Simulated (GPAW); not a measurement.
# MgTe (P6_3mc) in GPAW: reference runs

Aim: a first look at MgTe with PBE, on the cell as given.

Everything below comes from runs of GPAW 26.7.0. Logs are shortened: lines on timing, memory, paths and dates and some standing lists are left out, and cuts for length are marked. The log counts tension as positive stress, the text compression.

**1. The crystal as given**

It takes space group P6_3mc (No. 186, hexagonal). The conventional cell has a = 4.520 Å, b = 4.520 Å, c = 7.330 Å, α = 90.00°, β = 90.00°, γ = 120.00°. Te (site symmetry 3m) has 4 Mg at 2.74 to 2.82 Å as nearest neighbours. Mg (site symmetry 3m) is surrounded by 4 Te at 2.74 to 2.82 Å.

**2. Single point, PBE**

The input, run.py:

```python
from ase import Atoms
from ase.dft.bandgap import bandgap
from ase.io import write
from ase.units import Bohr, GPa
from gpaw import GPAW, PW
from gpaw.elf import elf_from_dft_calculation

atoms = Atoms(['Te', 'Te', 'Mg', 'Mg'],
              cell=[[4.52, 0.0, 0.0],
                    [-2.26, 3.9144348251, 0.0],
                    [0.0, 0.0, 7.33]],
              scaled_positions=[[0.6666666667, 0.3333333333, 0.885],
                                [0.3333333333, 0.6666666667, 0.385],
                                [0.6666666667, 0.3333333333, 0.5],
                                [0.3333333333, 0.6666666667, 0.0]],
              pbc=True)

calc = GPAW(mode=PW(800),
            xc='PBE',
            kpts={'size': (7, 7, 4), 'gamma': True},
            occupations={'name': 'fermi-dirac', 'width': 0.05},
            nbands=28,
            convergence={'density': 1e-05, 'energy': 1e-05},
            maxiter=150,
            txt='gpaw.txt')
atoms.calc = calc
energy = atoms.get_potential_energy()
forces = atoms.get_forces()
stress = atoms.get_stress()
calc.write('gs.gpw')
write('result.traj', atoms)
print(f'Energy: {energy:.6f} eV')
print('Forces (eV/A):')
print(forces.round(4))
print('Stress (GPa):', (stress / GPa).round(3))
print('Fermi level:', round(calc.get_fermi_level(), 4), 'eV')
print(f'Gap: {bandgap(calc)[0]:.4f} eV, direct: {bandgap(calc, direct=True)[0]:.4f} eV')

# fields on the real-space grid
write('density.cube', atoms, data=calc.get_pseudo_density() * Bohr**3)
write('potential.cube', atoms, data=calc.get_electrostatic_potential())
write('elf.cube', atoms, data=elf_from_dft_calculation(calc).data)
```

Potentials or basis: GPAW PAW data sets (gpaw-data 1.2.1), pw.

The run is started by

```sh
OMP_NUM_THREADS=1 python run.py
```

gpaw.txt:

```text
__  _  _
 | _ |_)|_||  |
 |__||  | ||/\| - 26.7.0

Input parameters:
  mode=PW(ecut=800.0),
  convergence={'density': 1e-05, 'energy': 1e-05},
  kpts=MonkhorstPack(size=(7, 7, 4), gamma=True),
  maxiter=150,
  nbands=28,
  occupations=Occupations(name='fermi-dirac', width=0.05),
  xc=XC(name='PBE')

Diagonalizing LCAO Hamiltonian
Converting LCAO to pw mode

            Te

        Te  Mg

        Mg

Atoms  # Å, Bohr magnetons
|   | symbol |         x |        y |        z |    initial magnetic moments |
|---|--------|-----------|----------|----------|-----------------------------|
| 0 |     Te |  2.260000 | 1.304812 | 6.487050 | ( 0.0000,  0.0000,  0.0000) |
| 1 |     Te | -0.000000 | 2.609623 | 2.822050 | ( 0.0000,  0.0000,  0.0000) |
| 2 |     Mg |  2.260000 | 1.304812 | 3.665000 | ( 0.0000,  0.0000,  0.0000) |
| 3 |     Mg | -0.000000 | 2.609623 | 0.000000 | ( 0.0000,  0.0000,  0.0000) |

Unit cell  # Å
| periodic |         x |        y |        z |  lengths |     angles |
|----------|-----------|----------|----------|----------|------------|
|      yes |  4.520000 | 0.000000 | 0.000000 | 4.520000 |  90.000000 |
|      yes | -2.260000 | 3.914435 | 0.000000 | 4.520000 |  90.000000 |
|      yes |  0.000000 | 0.000000 | 7.330000 | 7.330000 | 120.000000 |

Number of symmetries: 6
Symmetry operations  # r_c * U_cc + t_c -> r_c
|   | kind |            matrix            |
|---|------|------------------------------|
| 0 |  σ   |  1, 1, 0,  0,-1, 0,  0, 0, 1 |
| 1 |  E   |  1, 0, 0,  0, 1, 0,  0, 0, 1 |
| 2 |  C3  |  0, 1, 0, -1,-1, 0,  0, 0, 1 |
| 3 |  σ   |  0,-1, 0, -1, 0, 0,  0, 0, 1 |
| 4 |  σ   | -1, 0, 0,  1, 1, 0,  0, 0, 1 |
| 5 |  C3  | -1,-1, 0,  1, 0, 0,  0, 0, 1 |

BZ-sampling:
  Number of BZ points: 196
  Number of IBZ points: 28

  Monkhorst-Pack size: [7, 7, 4]
  Monkhorst-Pack shift: [0.0, 0.0, 0.125]

K-points  # in reciprocal-cell coordinates
|     |                                coordinates |     weight |
|-----|--------------------------------------------|------------|
|   0 | (  0.00000000,   0.00000000,   0.00000000) | 0.00510204 |
|   1 | (  0.00000000,   0.00000000,   0.25000000) | 0.01020408 |
|   2 | (  0.00000000,   0.00000000,   0.50000000) | 0.00510204 |
|   3 | (  0.14285714,   0.00000000,  -0.25000000) | 0.03061224 |
|   4 | (  0.14285714,   0.00000000,   0.00000000) | 0.03061224 |
|   5 | (  0.14285714,   0.00000000,   0.25000000) | 0.03061224 |
|   6 | (  0.14285714,   0.00000000,   0.50000000) | 0.03061224 |
|   7 | (  0.28571429,  -0.14285714,   0.00000000) | 0.03061224 |
|   8 | (  0.28571429,  -0.14285714,   0.25000000) | 0.06122449 |
|   9 | (  0.28571429,  -0.14285714,   0.50000000) | 0.03061224 |
| ... |                                            |            |
|  27 | (  0.42857143,   0.42857143,   0.50000000) | 0.03061224 |

Plane wave coefficients: 6696
Cutoff: 800.0 eV

Spin-components: 1 (collinear spins)
Bands:           28
Projectors:      20
Spin-degeneracy: 2
Datatype:        complex128

Parallelization:
  kpt:    1
  domain: 1
  band:   1

Density:
  Valence electrons: 32.0
  Components: 1
  Grid points: [30 30 48]
  Charge: 0.0  # |e|

Potential:
  Grid points: [30 30 48]

species:
  Te:
    name:    Tellurium
    Z:       52.0
    valence: 6
    core:    46
    charge:  0.0  # [|e|]
    compensation charges:
      type: gauss
      rc: 0.36  # [Å]
      lmax: 2
    cutoffs:
      filter: 2.09  # [Å]
      core: 3.17  # [Å]
    projectors
    | kind |    occ | energy [eV] | rcut [Å] |
    |------|--------|-------------|----------|
    |   5s |  2.000 |     -15.089 |    1.180 |
    |   5p |  4.000 |      -5.955 |    1.196 |
    |    s |        |      12.123 |    1.180 |
    |    p |        |      21.256 |    1.196 |
    |    d |        |       0.000 |    1.238 |

    Using partial waves for Te as LCAO basis

  Mg:
    name:    Magnesium
    Z:       12.0
    valence: 10
    core:    2
    charge:  0.0  # [|e|]
    compensation charges:
      type: gauss
      rc: 0.33  # [Å]
      lmax: 2
    cutoffs:
      filter: 1.86  # [Å]
      core: 0.54  # [Å]
    projectors
    | kind |    occ | energy [eV] | rcut [Å] |
    |------|--------|-------------|----------|
    |   2s |  2.000 |     -79.840 |    1.090 |
    |   3s |  2.000 |      -4.705 |    1.090 |
    |   2p |  6.000 |     -46.613 |    1.085 |
    |   3p |  0.000 |      -1.330 |    1.085 |
    |    d |        |       0.000 |    1.037 |

    Using partial waves for Mg as LCAO basis

Reference energy: -380480.656645  # eV

eigensolver:
  PPCG
  Converge bands: occupied
  niter=2

density mixing:
  MSR1-Mixer
  Pratt-step length: 0.05
  Maximum mixing coefficient: 0.75
  Old densities: 10
  SVD Regularization: 0.005
  Good broyden scale: 1.0
  Trust region scale: 1.0
  Backstep threshold: 4.0
  History deletion threshold: 6.0
  Fourier metric: weight=20.0, sigma=0.015

occupation numbers:
  Fermi-Dirac:
    width: 0.0500  # eV

poisson solver:
  ecut: 6400.0  # eV

xc functional:
  name: PBE with 2 nearest neighbor stencil

convergence criteria:
[... 6 lines left out ...]
|iter     | |      energy | eigst |  dens |
|---------|-|-------------|-------|-------|
|iter:   1| |  -13.336053 | +0.19 |       |
|iter:   2| |  -13.292672 | -1.71 | -1.18 |
|iter:   3| |  -13.094213 | -1.60 | -1.22 |
|iter:   4| |  -13.106752 | -2.79 | -1.80 |
|iter:   5| |  -13.109085 | -3.49 | -2.29 |
|iter:   6| |  -13.109152 | -5.00 | -3.15 |
|iter:   7| |  -13.109157c| -5.96 | -3.76 |
|iter:   8| |  -13.109157c| -7.23 | -4.59 |
|iter:   9| |  -13.109157c| -7.59c| -4.83 |
|iter:  10| |  -13.109157c| -8.24c| -5.42c|

Converged in 10 steps
Energy contributions relative to reference atoms: (reference = -380480.656645)

Energy contributions:
  Kinetic:          27.609512
  Coulomb:         -25.081425
  Zero:              0.363033
  External:          0.000000
  Xc:              -16.000278
  Entropy:          -0.000000
  Spinorbit:         0.000000
  ----------------------------
  Free energy:     -13.109157
  Extrapolated:    -13.109157

dipole moment: (-0.000065, -0.000111, -4.180285)  # |e|*Ang

Fermi level: 3.485
Eigenvalues  # (at kpt = [0.000, 0.000, 0.000])
| band index |      eig [eV] | occ [0-2] |
|------------|---------------|-----------|
|          0 |       -72.764 |     2.000 |
|        ... |               |           |
|          8 |        -7.938 |     2.000 |
|          9 |        -7.280 |     2.000 |
|         10 |        -0.914 |     2.000 |
|         11 |         1.838 |     2.000 |
|         12 |         1.838 |     2.000 |
|         13 |         2.341 |     2.000 |
[... 8 lines left out ...]
|         22 |         8.682 |     0.000 |
|         23 |         9.732 |     0.000 |
|        ... |               |           |
|         27 |        11.620 |     0.000 |

Gap: 2.573 eV
Transition (v -> c):
  (s=0, k=0, n=15, [0.00, 0.00, 0.00]) -> (s=0, k=0, n=16, [0.00, 0.00, 0.00])
No difference between direct/indirect transitions

Forces  # eV/Ang
|        x |        y |        z |
|----------|----------|----------|
|  0.00000 |  0.00000 | -0.23451 |  # Te   0
| -0.00000 | -0.00000 | -0.23450 |  # Te   1
|  0.00000 |  0.00000 |  0.23447 |  # Mg   2
| -0.00000 |  0.00000 |  0.23456 |  # Mg   3

Stress tensor  # eV/Ang^3
|         x |         y |         z |
|-----------|-----------|-----------|
| -0.017606 |  0.000000 |  0.000000 |
|  0.000000 | -0.017606 |  0.000000 |
|  0.000000 |  0.000000 | -0.009010 |

# Writing to gs.gpw (mode='')
```

stdout:

```text
Energy: -13.109157 eV
Forces (eV/A):
[[ 0.      0.     -0.2345]
 [-0.     -0.     -0.2345]
 [ 0.      0.      0.2345]
 [-0.      0.      0.2346]]
Stress (GPa): [-2.821 -2.821 -1.444  0.     0.     0.   ]
Fermi level: 3.485 eV
Gap: 2.5735 eV, direct: 2.5735 eV
```

Run time: 80 s. Hardware: 1 thread of Arm Neoverse V2, shared host; peak memory 0.32 GiB.

What came out:

```yaml
Free_energy: -13.1092 eV
Pressure: 2.4 GPa
Largest_force: 0.235 eV/Å
Band_gap_on_the_k_mesh: 2.57 eV, direct
```

Forces in eV/Å, atoms in the order of the input:
```
Te   0.000  0.000 -0.235
Te   0.000  0.000 -0.235
Mg   0.000  0.000  0.234
Mg   0.000  0.000  0.235
```

Caveat: spin-orbit coupling is left out, which moves the levels of the heavy elements. A hybrid or GW would open this gap; PBE tends to underestimate it.
